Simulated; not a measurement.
**As on a Te site in CdTe**

Computed with DFT PBE, scalar-relativistic, plane waves, PAW. Run with 420 eV cutoff, 1×1×1 k-mesh, Gaussian smearing of 0.01 eV, collinear spin in charge 0 alone.

Host crystal, relaxed:

```
CELL_PARAMETERS angstrom
0.00000 3.30963 3.30963
3.30963 0.00000 3.30963
3.30963 3.30963 0.00000
ATOMIC_POSITIONS crystal
Cd 0.00000 0.00000 0.00000
Te 0.75000 0.75000 0.75000
```

Supercell of 32 atoms, rows in host cell vectors: 1 -3 1; -3 1 1; 1 1 -3. Atoms relax at the host's cell from a start displaced at random by 0.06 Å near the defect, so other minima may exist. The cell is small, so energies carry finite-size errors of tenths of an eV. The zone centre alone is far too coarse a mesh for this cell, so the numbers show that error and aren't the defect's converged properties. The host's Kohn–Sham gap is 0.58 eV.

Spin-orbit coupling is left out, which matters for the bands and energies of heavy elements.

Defect: As on a Te site, charge 0.

Command:

```bash
dft run input.yaml --threads 4 --pin off --max-ram 8192MiB --backend cpu --events-out ev --progress --plain --runs-dir out
```

The input:

```yaml
crystal:
  lattice:
    - [-6.619262336, 6.619262336, -6.619262336]
    - [6.619262336, -6.619262336, -6.619262336]
    - [-6.619262336, -6.619262336, 6.619262336]
  atoms:
    - { symbol: Cd, position: [0.253634188, 0.7542023242, 0.000521662], spin: 0.2 }
    - { symbol: Cd, position: [0.0, 0.75, 0.25] }
    - { symbol: Cd, position: [0.75, 0.75, 0.5] }
    - { symbol: Cd, position: [0.5, 0.5, 0.0] }
    - { symbol: Cd, position: [0.5, 0.75, 0.75] }
    - { symbol: Cd, position: [0.25, 0.5, 0.25] }
    - { symbol: Cd, position: [0.0, 0.5, 0.5] }
    - { symbol: Cd, position: [0.75, 0.25, 0.0] }
    - { symbol: Cd, position: [0.75, 0.5, 0.75] }
    - { symbol: Cd, position: [0.48484298, 0.2505681868, 0.2396937316], spin: 0.2 }
    - { symbol: Cd, position: [0.25, 0.25, 0.5] }
    - { symbol: Cd, position: [0.0, 0.0, 0.0] }
    - { symbol: Cd, position: [0.0, 0.25, 0.75] }
    - { symbol: Cd, position: [0.7646638257, 0.0035422913, 0.2542947057], spin: 0.2 }
    - { symbol: Cd, position: [0.49675753, 0.001989586, 0.5009446976], spin: 0.2 }
    - { symbol: Cd, position: [0.25, 0.0, 0.75] }
    - { symbol: As, position: [0.4889490141, -0.000576443, 0.250540299], spin: 0.2 }
    - { symbol: Te, position: [0.25, 1.0, 0.5] }
    - { symbol: Te, position: [1.0, 1.0, 0.75] }
    - { symbol: Te, position: [0.75, 0.75, 0.25] }
    - { symbol: Te, position: [0.75, 1.0, 1.0] }
    - { symbol: Te, position: [0.5, 0.75, 0.5] }
    - { symbol: Te, position: [0.25, 0.75, 0.75] }
    - { symbol: Te, position: [0.0, 0.5, 0.25] }
    - { symbol: Te, position: [1.0, 0.75, 1.0] }
    - { symbol: Te, position: [0.75, 0.5, 0.5] }
    - { symbol: Te, position: [0.5, 0.5, 0.75] }
    - { symbol: Te, position: [0.25, 0.25, 0.25] }
    - { symbol: Te, position: [0.25, 0.5, 0.0] }
    - { symbol: Te, position: [1.0, 0.25, 0.5] }
    - { symbol: Te, position: [0.75, 0.25, 0.75] }
    - { symbol: Te, position: [0.5, 0.25, 0.0] }
  host:
    lattice:
      - [0.0, 3.309631168, 3.309631168]
      - [3.309631168, 0.0, 3.309631168]
      - [3.309631168, 3.309631168, 0.0]
    atoms:
      - { symbol: Cd, position: [0.0, 0.0, 0.0] }
      - { symbol: Te, position: [0.75, 0.75, 0.75] }
basis:
  ecutwfc: 420
  xc_grid: 2
kpoints:
  mp_grid: { grid: [1, 1, 1], shift: [0.0, 0.0, 0.0] }
hamiltonian:
  xc: pbe
scf:
  occupations: { method: gaussian, width: 0.01 }
output:
  forces: true
  stress: false
  eigenvalues: true
  populations: true
  charged_corrections:
    defect_position: [0.5, 0.0, 0.25]
    epsilon: [[12.6022, 0.0, 0.0], [0.0, 12.6022, 0.0], [0.0, 0.0, 12.6022]]
magnetization:
  spin_polarized: true
relax:
  adjacent_minimum: "off"
  f_tol: 0.025
  max_steps: 45
```

From the output:

```
Warning: RAYON_NUM_THREADS=4 ignored (pool sized by the plan → 4); use --threads N
Crystal: 32 atoms, lattice volume = 1160.082 Å³
Basis set: ecut = 420 eV, 22663 PW (Γ), exchange–correlation on 160×160×160 points (8 copies of the dense FFT grid, shifted against one another)
Bands: 346, of which v1, the nominal top of the filled ones, is band 288 counted from 1 (287 counted from 0)
Symmetry: 1 space group operations
Space group: P1 (ITA 1), of the structure as read, at distance tolerance 1.1e-4 Å
k-points: 1
relax step   1: F+E_penalty+E_count = -241637.72088692 eV  Δ(F+E_penalty+E_count) = +0.000e0 eV  max|allowed force component| = 1.110e0 eV/Å  Δτ_max = 0.0000 Å
relax step   2: F+E_penalty+E_count = -241638.17980120 eV  Δ(F+E_penalty+E_count) = -4.589e-1 eV  max|allowed force component| = 3.327e-1 eV/Å  Δτ_max = 0.1949 Å
relax step   3: F+E_penalty+E_count = -241638.35384715 eV  Δ(F+E_penalty+E_count) = -1.740e-1 eV  max|allowed force component| = 2.294e-1 eV/Å  Δτ_max = 0.1950 Å
relax step   4: F+E_penalty+E_count = -241638.36911137 eV  Δ(F+E_penalty+E_count) = -1.526e-2 eV  max|allowed force component| = 1.014e-1 eV/Å  Δτ_max = 0.0625 Å
relax step   5: F+E_penalty+E_count = -241638.37380142 eV  Δ(F+E_penalty+E_count) = -4.690e-3 eV  max|allowed force component| = 2.701e-2 eV/Å  Δτ_max = 0.0320 Å
relax step   6: F+E_penalty+E_count = -241638.37436958 eV  Δ(F+E_penalty+E_count) = -5.682e-4 eV  max|allowed force component| = 7.186e-2 eV/Å  Δτ_max = 0.0337 Å
relax step   7: F+E_penalty+E_count = -241638.37629990 eV  Δ(F+E_penalty+E_count) = -1.930e-3 eV  max|allowed force component| = 3.908e-2 eV/Å  Δτ_max = 0.0156 Å
relax step   8: F+E_penalty+E_count = -241638.37936937 eV  Δ(F+E_penalty+E_count) = -3.069e-3 eV  max|allowed force component| = 5.300e-2 eV/Å  Δτ_max = 0.0551 Å
relax step   9: F+E_penalty+E_count = -241638.38106605 eV  Δ(F+E_penalty+E_count) = -1.697e-3 eV  max|allowed force component| = 1.681e-2 eV/Å  Δτ_max = 0.0282 Å
relax step  10: F+E_penalty+E_count = -241638.38106605 eV  Δ(F+E_penalty+E_count) = -5.792e-9 eV  max|allowed force component| = 1.680e-2 eV/Å  Δτ_max = 0.0000 Å
relax step  11: F+E_penalty+E_count = -241638.38179175 eV  Δ(F+E_penalty+E_count) = -7.257e-4 eV  max|allowed force component| = 1.533e-2 eV/Å  Δτ_max = 0.0231 Å
SCF converged after 6 iterations
Free energy (F): -241638.381792 eV
E sigma→0 (E₀):  -241638.381791 eV
Fermi energy:    6.630117 eV
```

The relaxation gained 0.66 eV in 11 steps. The run took 4.4 min on 4 threads of Intel(R) Xeon(R) Processor @ 2.70GHz (shared host), peak memory 2.5 GiB.